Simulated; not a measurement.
**How far is PAW off for LaOs2?**

```
La Os
1.0
     0.00000    3.86800    3.86800
     3.86800    0.00000    3.86800
     3.86800    3.86800    0.00000
La Os
2 4
Direct
  0.50000 0.50000 0.50000
  0.75000 0.75000 0.75000
  0.12500 0.12500 0.12500
  0.62500 0.12500 0.12500
  0.12500 0.12500 0.62500
  0.12500 0.62500 0.12500
```

Atom numbers follow the list: La1, La2, Os3, Os4, Os5, Os6.

The cell is COD entry 1537874, as deposited and not checked against the literature; nothing was relaxed.

No spin–orbit coupling, which matters for the heavy atoms here.

Levels of theory: DFT, PBE, PAW with the program's default frozen-core files, scalar-relativistic; DFT, PBE, all-electron PAW with datasets made for the crystal, scalar-relativistic; DFT, PBE, all-electron LAPW, scalar-relativistic.

For PAW: a Γ-centred 7×7×7 k mesh, Fermi–Dirac smearing of 0.03 eV, cutoff 420 eV, no spin polarisation. The crystal-made all-electron datasets (AE datasets) take a cutoff of 480 eV at this cell. LAPW targets a basis error of 0.5 meV/atom. The runs share mesh, smearing and spin set-up. Plane-wave (PAW) pressures include the program's estimate of the Pulay term.

Stress and pressure are positive in compression.

Spin–orbit coupling is left out, which moves gradients at and beside heavy atoms by some per cent and at worst by a factor of two.

In a metal, gradients converge slowly with the k mesh: the values move by tens of per cent from one mesh to another, at times in sign, so only the comparison on one mesh counts.

Levels count from the Fermi level.

```
                             quantity     PAW  AE datasets    LAPW
                       pressure (GPa)    1.21         1.23    1.23
       highest filled level at U (eV)  -0.384       -0.383  -0.383
         lowest empty level at U (eV)   0.534        0.534   0.534
       highest filled level at X (eV)  -1.304       -1.305  -1.305
         lowest empty level at X (eV)   0.200        0.202   0.202
       highest filled level at Γ (eV)  -0.269       -0.267  -0.267
         lowest empty level at Γ (eV)   0.144        0.142   0.142
field gradient Vzz at Os3 (10²¹ V/m²)  -18.94       -18.86       –
```

PAW's pressure differs from the LAPW value by -0.02 GPa.

Cost: 3 timed runs behind this (inputs of 6 atoms) needed 22 s to 3.5 min of wall time each, on 2 threads (processor not recorded). The program was a development build.
